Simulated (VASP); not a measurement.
Set up this calculation in VASP 6.6.1, as the native input.

* Task: single point
* Functional: r2SCANh
* Potentials or basis: VASP PAW PBE potentials, release 64 (In_d, P)
* Cutoff: 520 eV
* k mesh: 3 × 3 × 2
* Occupations: gaussian, width 0.01 eV
* Spin: no spin polarisation
* Dipole correction: no
* Exchange at q = 0: truncated
* Grid for exact exchange (PRECFOCK): Normal
* Further INCAR settings: ALGO = Normal; EDIFF = 1e-07; NBANDS = 26

Crystal: InP.

```
CELL_PARAMETERS angstrom
4.16811 0.00000 0.00000
-2.08406 3.60969 0.00000
0.00000 0.00000 6.83999
ATOMIC_POSITIONS crystal
In 0.66667 0.33333 0.50020
In 0.33333 0.66667 0.00020
P 0.66667 0.33333 0.87480
P 0.33333 0.66667 0.37480
```

Measurements of this composition are mostly on another form, of space group No. 216.

These files were run (other wordings do the same):

POSCAR

```
InP
1.0
    4.1681106500      0.0000000000      0.0000000000
   -2.0840553300      3.6096897100      0.0000000000
    0.0000000000      0.0000000000      6.8399900700
In P
2 2
Direct
    0.6666666667      0.3333333333      0.5001962500
    0.3333333333      0.6666666667      0.0001962000
    0.6666666667      0.3333333333      0.8748047500
    0.3333333333      0.6666666667      0.3748047500
```

INCAR.step1

```
ALGO = Normal ; EDIFF = 1E-5
ENCUT = 520 ; GGA = PE
ISIF = 2 ; ISMEAR = 0
LASPH = T ; LCHARG = F
LREAL = F ; LWAVE = T
NBANDS = 26 ; NELM = 100
PREC = Accurate ; SIGMA = 0.01
```

INCAR.step2

```
AEXX = 0.1 ; ALGO = Normal
EDIFF = 1E-7 ; ENCUT = 520
HFRCUT = -1 ; ISIF = 2
ISMEAR = 0 ; ISTART = 1
LASPH = T ; LCHARG = F
LHFCALC = T ; LMIXTAU = T
LREAL = F ; LWAVE = F
METAGGA = R2SCAN ; NBANDS = 26
NELM = 100 ; PREC = Accurate
PRECFOCK = Normal ; SIGMA = 0.01
```

KPOINTS

```
k-points
0
Gamma
  3 3 2
```

Potentials or basis: VASP PAW PBE potentials, release 64 (In_d, P).

Command:

```bash
$ cat potpaw_PBE.64/In_d/POTCAR potpaw_PBE.64/P/POTCAR > POTCAR
$ cp INCAR.step1 INCAR
$ mpirun -np 1 vasp_std > vasp.out
$ cp INCAR.step2 INCAR
$ mpirun -np 1 vasp_std > vasp.out
```

It gave:

```json
{
  "Pressure": "-0.2 GPa",
  "Largest force": "0.055 eV/Å",
  "Band gap on the k mesh": "1.65 eV, direct"
}
```

Caveat: the k mesh is coarse (spacing up to 0.58 Å⁻¹), so the values aren't converged, least of all with exact exchange; the PAW data sets were made with another functional, which shifts forces and pressure a little; spin-orbit coupling is left out, which moves the levels of the heavy elements.

Run time: 13 min on 1 thread of Intel(R) Xeon(R) Platinum 8488C (Sapphire Rapids), with other jobs on the host, peak memory 0.25 GiB.
